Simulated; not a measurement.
# Gap bowing between HfO₂ and TiO₂

Plane-wave DFT, PBE, scalar-relativistic PAW potentials, cutoff 420 eV, no spin-orbit coupling; no spin polarisation. Ti takes a share x of the Hf sites in ordered cells of 12 atoms, both ends in space group P4_2/nmc (not the usual structure of HfO₂ or TiO₂); cell and atoms relaxed, the order of lowest energy found at each x, Kohn–Sham gaps over the whole zone.

```tsv
x	space group	V (Å³/atom)	gap (eV)
0.000	P4_2/nmc	11.397	4.670
0.250	P-43m	10.981	3.415
0.500	P4/nbm	10.658	2.967
0.750	P-42m	?	?
1.000	P4_2/nmc	10.222	2.567
```

Q: Fit the bowing parameter and predict the missing row.

A: With E_g(x) = (1 − x)E_A + xE_B − b x(1 − x), the given alloys yield b = 3.89 eV at x = 0.250, 2.61 eV at x = 0.500; least squares gives b = 3.07 eV. At x = 0.750 the line stands at 3.093 eV and the fit at 2.517 eV; the run gave 2.449 eV. The miss is 68 meV: this row alone gives b = 3.43 eV, so one b doesn't serve. Each small cell has its own order, and the band or valley that sets the gap can change along the series. Another order at x = 0.500 has a gap of 2.394 eV against 2.967 eV, so the order alone moves the gap by 0.57 eV. A linear mix of volumes gives 10.516 Å³/atom against 10.432 (-0.8 %).

Spin-orbit coupling, left out, matters for bands of heavy elements.

Cost: about 29 core-minutes for the runs cited, on Intel Xeon Platinum 8259CL (Skylake/Cascade Lake) (shared hosts).